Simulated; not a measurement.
**Na2Te: do energies and stresses tell the same story?**

Computed with DFT r2SCAN, scalar-relativistic, plane waves, PAW.

Cutoff 500 eV; k points 6×6×6 on the computed 3-atom cell (Γ-centred); Gaussian smearing, width 0.02 eV; no spin polarisation.

Relaxed cell: Fm-3m, a = 7.279 Å, b = 7.279 Å, c = 7.279 Å, α = 90.00°, β = 90.00°, γ = 90.00°, 3 atoms in the primitive cell. Whether it is the stable form of this composition wasn't checked.

Energies at zero smearing and pressures from the stress tensor, at volumes with shape and atoms relaxed:
| V (Å³/atom) | E − E(first) (meV/atom) | P (GPa) |
| --- | --- | --- |
| 28.277 | 0.00 | 3.48 |
| 29.241 | -17.59 | 2.39 |
| 30.205 | -29.11 | 1.46 |
| 31.169 | -35.48 | 0.67 |
| 32.133 | -37.46 | 0.00 |
| 33.097 | -35.70 | -0.57 |
| 34.061 | -30.75 | -1.06 |
| 35.346 | -19.98 | -1.60 |

Task: Check P = −dE/dV between neighbouring volumes, and get the bulk modulus from the pressures alone.

Result: With 1 eV/Å³ = 160.2 GPa:
```tsv
middle V (Å³/atom)	−ΔE/ΔV (GPa)	mean P (GPa)
28.759	2.923	2.938
29.723	1.915	1.928
30.687	1.059	1.069
31.651	0.329	0.338
32.615	-0.292	-0.285
33.579	-0.823	-0.816
34.703	-1.342	-1.333
```

The two differ by 0.01 GPa at most. The mean of two end pressures misses the average over a step by about ΔV² P″/12, up to 0.01 GPa here; with that taken off 0.00 GPa remains. Around V = 32.133 Å³/atom, the two neighbours give B = −V ΔP/ΔV = 32.133 × 1.25 / 1.928 = 20.8 GPa, against B0 = 20.7 GPa from the Birch–Murnaghan fit of the energies.

Cost: 9 runs of about 1.5 core-minutes in all, on Arm Neoverse V1 (shared hosts).